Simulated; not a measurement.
# CuNiPd under changes of volume

One of the cells (12.968 Å³/atom); the others are scaled copies at fixed shape and fractional positions:

```
CELL_PARAMETERS angstrom
2.65919 0.00000 0.00000
-1.32959 2.30292 0.00000
0.00000 0.00000 6.35282
ATOMIC_POSITIONS crystal
Pd 0.33333 0.66667 0.66499
Cu 0.00000 0.00000 0.01273
Ni 0.66667 0.33333 0.32227
```

The cell comes from a database or a generator and needn't be the stable form of this composition.

- Program: an electronic-structure code
- Functional: PBEsol
- Potentials or basis: all-electron LAPW, scalar-relativistic
- Cutoff: 310 eV (chosen from the basis error)
- Basis error allowed: 0.001 eV/atom
- k mesh: 11 × 11 × 4
- Occupations: fermi-dirac, width 0.05 eV
- Spin: collinear spin, ferromagnetic start
- Starting moments: [0.0, 0.6, 1.0] μB

```tsv
volume (Å³/atom)	energy over the lowest point (meV/atom)	pressure (GPa)	moment (μB per cell)	largest force (eV/Å)
12.190	0.00	1.3	0.62	0.190
12.449	1.41	-2.8	0.63	0.193
12.709	9.00	-6.3	0.64	0.194
12.968	21.99	-9.5	0.65	0.195
13.227	?	?	?	?
13.487	61.62	-14.6	0.67	0.195
13.746	87.13	-16.7	0.69	0.193
```

Question: What does the run at 13.227 Å³/atom give?

Answer: Energy over the lowest point 39.73 meV/atom; pressure -12.2 GPa; moment 0.66 μB per cell; largest force 0.195 eV/Å.

Worked out: A Birch-Murnaghan fit of order 3 (a polynomial in V^(-2/3)) to the other rows has its minimum at 12.26 Å³/atom with B0 = V·E''(V) = 197 GPa and B' = 5.1 at fixed shape and positions, which overstates the stiffness. It gives 39.68 meV/atom at 13.227 Å³/atom, against the run's 39.73, and -dE/dV = -12.3 GPa, against -12.2. A straight line through the other rows of the moment, of slope 0.0431 μB per Å³/atom, gives 0.66 μB, against the run's 0.66.

Energies are extrapolated to zero smearing.

Cost: 7 timed runs behind this (PBEsol single point; inputs of 3 atoms) took 57 to 74 s of wall time each (median 62 s), on 4 threads of Arm Neoverse V1. Launch command: `dft run input.yaml --threads 4 --pin off --max-ram 12288MiB --backend cpu --events-out ev --progress --plain --runs-dir out`. The hosts were shared, and the program was a development build.
